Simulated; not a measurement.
## Property card for K₂NaAlH₆

The calculation used an electronic-structure code, DFT PBE, scalar-relativistic, plane waves, PAW.

Cutoff 420 eV; k points 6×6×6 on the computed 10-atom cell (Γ-centred); Gaussian smearing, width 0.02 eV; no spin polarisation.

The structure is relaxed at this level of theory with its symmetry kept. Whether it is the stable form of this composition wasn't checked.

```xyz
10
Lattice="0.0000 4.0619 4.0619 4.0619 0.0000 4.0619 4.0619 4.0619 0.0000" Properties=species:S:1:pos:R:3 pbc="T T T"
K     2.0309    2.0309    2.0309
K     6.0928    6.0928    6.0928
Na    4.0619    4.0619    4.0619
Al    0.0000    0.0000    0.0000
H     4.0619    1.7780    4.0619
H     6.3457    4.0619    4.0619
H     4.0619    6.3457    4.0619
H     1.7780    4.0619    4.0619
H     4.0619    4.0619    6.3457
H     4.0619    4.0619    1.7780
```

(1) Formation energy from the elements' standard states (uncorrected)?

(2) Kohn–Sham band gap?

(3) Löwdin character of the top 1 eV of the valence band?

(4) Löwdin character of the lowest 1 eV of the conduction band?

(5) Bader charges (e)?

Answers

(1) -0.245 eV/atom.

(2) 2.35 eV.

(3) H 1s 94 %.

(4) Al 3s 43 %, Na 3s 27 %, K 4s 18 %.

(5) K (2 in the cell) 0.79, Na (1 in the cell) 0.80, Al (1 in the cell) 2.26, H (6 in the cell) -0.77.

Cost: 1 run of about 1.3 core-minutes, on Arm Neoverse V1 (shared hosts).